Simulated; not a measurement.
**CdTe: Lu on a Cd site**

Computed with a plane-wave PAW code (scalar-relativistic, PAW set soft_2): PBEsol, collinear spin where a state has unpaired electrons to hold, 420 eV cutoff, k-mesh 2×2×2 shifted by half a step.

The relaxed host crystal (Kohn–Sham gap 0.65 eV over the whole zone):

```cif
data_structure
_symmetry_space_group_name_H-M 'P 1'
_symmetry_Int_Tables_number 1
_cell_length_a 4.5899
_cell_length_b 4.5899
_cell_length_c 4.5899
_cell_angle_alpha 60.000
_cell_angle_beta 60.000
_cell_angle_gamma 60.000
_cell_volume 68.37
loop_
_atom_site_label
_atom_site_type_symbol
_atom_site_fract_x
_atom_site_fract_y
_atom_site_fract_z
_atom_site_occupancy
Cd1 Cd 0.00000 0.00000 0.00000 1
Te1 Te 0.25000 0.25000 0.25000 1
```

Supercell of 32 atoms, rows of the matrix [[-1,3,-1],[3,-1,-1],[-1,-1,-1]] times the cell vectors; Lu on a Cd site at (0.000, 0.000, 0.000) in fractions of the cell above. Atoms are relaxed at the host's cell; charged cells sit in a uniform background.

The defect was relaxed in the charges +1, 0. Distances from the Lu atom (Å), by shell of the perfect crystal:

| shell | perfect crystal | state A | state B |
| --- | --- | --- | --- |
| 4 Te | 2.81 | 2.88 | 2.87 |

| state | moment of the cell (μB) | moment on Lu (μB) | 4f electrons on Lu | gap of the cell on the mesh (eV) | carriers |
| --- | --- | --- | --- | --- | --- |
| A | 0.00 | 0.00 | – | 2.27 | none in the bands |
| B | 0.00 | 0.00 | 14.0 | 0.00 | in a band of the host or near its edge |

On this mesh the host's own supercell has a gap of 2.28 eV.

Problem. Which state has which charge?

Solution. A has charge +1; B has charge 0.

At charge 0 a carrier lies in a band of the host or at its edge (levels aligned by the semicore states), so it isn't shown to be bound to the defect (semilocal functionals spread carriers too far and can miss a bound one), and no level is taken from that state.

No formation energy is given for the neutral state, since the neutral cell holds a carrier in a band.

No transition between neighbouring charges can be given. At the conduction band bottom the charges +1 and 0 tie once band filling is counted. Lowest charge for a Fermi level at the valence band top: +1, at mid gap: +1 (among the charges +1, 0). With the Fermi level at the valence band top the state +1 costs -1.72 eV, and -1.40 eV with the Fermi level at mid gap, which lies 0.32 eV above the valence band top; atoms are taken from and to the elements' standard states, where compounds of them would form first, so a negative cost isn't reached.

Relaxed cell at charge +1:

```
CdTe Lu_Cd charge 1
1.0
     6.4911   -6.4911    6.4911
    -6.4911    6.4911    6.4911
    -6.4911   -6.4911   -6.4911
Lu Cd Te
1 15 16
Direct
  0.2500 0.2500 0.5000
  0.5048 0.2500 0.2495
  0.7500 0.2500 0.0000
  0.9995 0.5048 0.5000
  0.2500 0.5048 0.2495
  0.9995 0.2500 0.7548
  0.7500 0.7500 0.5000
  0.5005 0.5005 0.0053
  0.7553 0.5005 0.7505
  0.9952 0.7447 0.2452
  0.5048 0.9995 0.5000
  0.2500 0.7500 0.0000
  0.7447 0.9952 0.2452
  0.5005 0.7553 0.7505
  0.9952 0.9952 0.9947
  0.2500 0.9995 0.7548
  0.2500 0.9936 0.5000
  0.4989 0.9994 0.2494
  0.7505 0.0011 0.0005
  0.9936 0.2500 0.5000
  0.2500 0.2500 0.2436
  0.9994 0.9994 0.7489
  0.7495 0.5006 0.5000
  0.5006 0.2500 0.9995
  0.7495 0.2500 0.7506
  0.9994 0.4989 0.2494
  0.5006 0.7495 0.5000
  0.2500 0.5006 0.9995
  0.7505 0.7505 0.2511
  0.5064 0.5064 0.7564
  0.0011 0.7505 0.0005
  0.2500 0.7495 0.7506
```

Caveats: at charge 0: net starting moment lost, the odd electron ends without a moment, so a state with one unpaired electron may lie lower; semilocal functionals make gaps too small, which shifts levels too; small supercell, so energies and levels can be off by tenths of an eV; the atoms kept the symmetry of the start, so a distorted state could lie lower; the program doubts the potential alignment, as is usual in cells this small.

Run times: 6 of the runs behind this took 1.7 s to 3.4 min of wall time each (median 16 s), on 8 threads of Arm Neoverse V2. Of these: PBEsol cell relaxation (2 atoms), 3.5 s; PBEsol phonon run, 11 s; PBEsol single point (32 atoms), 21 s; PBEsol relaxation (2 runs, 32 atoms), 96 s to 3.4 min each. Launch command: `dft run input.yaml --threads 8 --pin off --max-ram 16384MiB --backend cpu --events-out ev --progress --plain --runs-dir out`. Each time covers all that its run computed. The machines were shared, and the program was a development build.
